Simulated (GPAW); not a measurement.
Crystal: ZrPbO3.

```
CELL_PARAMETERS angstrom
4.13400 0.00000 0.00000
0.00000 2.94500 2.94850
0.00000 -2.94500 2.94850
ATOMIC_POSITIONS crystal
Pb 0.00000 0.00000 0.00000
Zr 0.50000 0.53100 0.53100
O 0.00000 0.52000 0.52000
O 0.50000 0.03800 0.51800
O 0.50000 0.51800 0.03800
```

| Quantity | Value |
| --- | --- |
| Program | GPAW 26.7.0 |
| Task | relaxation of cell and atoms |
| Functional | PBEsol |
| Dispersion | D4 |
| Potentials or basis | PAW data sets generated in the run's folder for this functional |
| Cutoff | 800 eV |
| Basis | pw |
| k mesh | 4 × 4 × 4 |
| Occupations | fermi-dirac, width 0.05 eV |
| Spin | no spin polarisation |

At the start: pressure -4.1 GPa; volume 14.36 Å³/atom.

Where does the relaxation end?

Over 22 steps the energy falls by 65.1 meV/atom and the volume is 14.20 Å³/atom (-1.1 %); space group Amm2 (No. 38, to 0.05 Å).

The path:
```csv
step,energy change (eV),largest force (eV/Å),pressure (GPa),volume (Å³)
1,0.0000,0.9102,-4.12,71.79
2,-0.0314,0.7256,-3.68,71.57
3,-0.1033,0.6203,-0.77,70.37
4,-0.1110,0.5474,-0.58,70.27
5,-0.1474,0.5212,1.80,69.17
6,-0.1535,0.4924,1.42,69.31
7,-0.1774,0.5141,0.70,69.61
8,-0.2513,0.9132,-0.91,70.98
9,-0.2789,0.5404,-1.37,70.99
10,-0.3089,0.2298,-1.46,71.34
11,-0.3156,0.1101,-0.72,71.16
12,-0.3169,0.0839,-0.67,71.12
13,-0.3212,0.0760,0.02,70.83
14,-0.3224,0.0703,0.45,70.68
15,-0.3230,0.0422,0.59,70.67
16,-0.3235,0.0384,0.54,70.71
17,-0.3242,0.0412,0.29,70.84
18,-0.3247,0.0352,-0.01,70.97
19,-0.3249,0.0314,-0.17,71.03
20,-0.3250,0.0311,-0.23,71.04
21,-0.3252,0.0240,-0.22,71.03
22,-0.3253,0.0179,-0.14,71.00
```

Final structure:
```
Pb Zr O
1.0
     4.09044    0.00000    0.00000
     0.00000    2.91994    2.97238
     0.00000   -2.91994    2.97238
Pb Zr O
1 1 3
Cartesian
  0.0000 0.0000 -0.2812
  2.0452 0.0000 3.0132
  0.0000 0.0000 3.3158
  2.0452 -1.5561 1.7526
  2.0452 1.5561 1.7526
```

Caveat: the k mesh is coarse; the real-space grid changes only in steps as the cell moves.

Timing: a run of the PBEsol+D4 cell relaxation behind this (5 atoms in its input) took 20 min of wall time on one thread of Arm Neoverse V1. The host was shared, so the time is rough.
